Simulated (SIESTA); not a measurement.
Crystal: TiO.

```xyz
2
Lattice="3.0310 0.0000 0.0000 -1.5155 2.6249 0.0000 0.0000 0.0000 3.2377" Properties=species:S:1:pos:R:3 pbc="T T T"
Ti    1.5155    0.8750    0.0000
O     0.0000    0.0000    1.6188
```

Base run:

| Quantity | Value |
| --- | --- |
| Program | SIESTA 5.4.2 |
| Functional | PBEsol |
| Potentials or basis | PseudoDojo 0.4 standard (PBEsol files) |
| Basis | SZP (energy shift 0.003 Ry) |
| Grid cutoff | 800 Ry |
| Energy shift | 0.003 Ry |
| k mesh | 10 × 10 × 8 |
| Occupations | fermi-dirac, width 0.05 eV |
| Spin | no spin polarisation |

Its results: band gap on the k mesh none (metal or under the smearing width); pressure -39.3 GPa.

Task: The run is repeated on the same cell with these changes: basis from SZP (energy shift 0.003 Ry) to DZP (energy shift 0.003 Ry; two zetas on semicore shells). What comes out?

Result: Band gap on the k mesh none (metal or under the smearing width); pressure -40.1 GPa.

Caveats: the pressure on the cell as given is tens of GPa; the basis of atomic orbitals isn't converged, which shifts pressures, moduli and gaps; semilocal functionals often make such compounds metallic where correlation or magnetic order opens a gap, which also shifts bond lengths.

Of two timed runs behind this (PBEsol band structure; inputs of 2 atoms), the shorter took 65 s of wall time and the longer 80 s, on one thread of Intel Xeon Platinum 8375C (Ice Lake). Launch command of the longer: `siesta < TiO.fdf > TiO.out 2>&1`. The hosts were shared, so the times are rough.
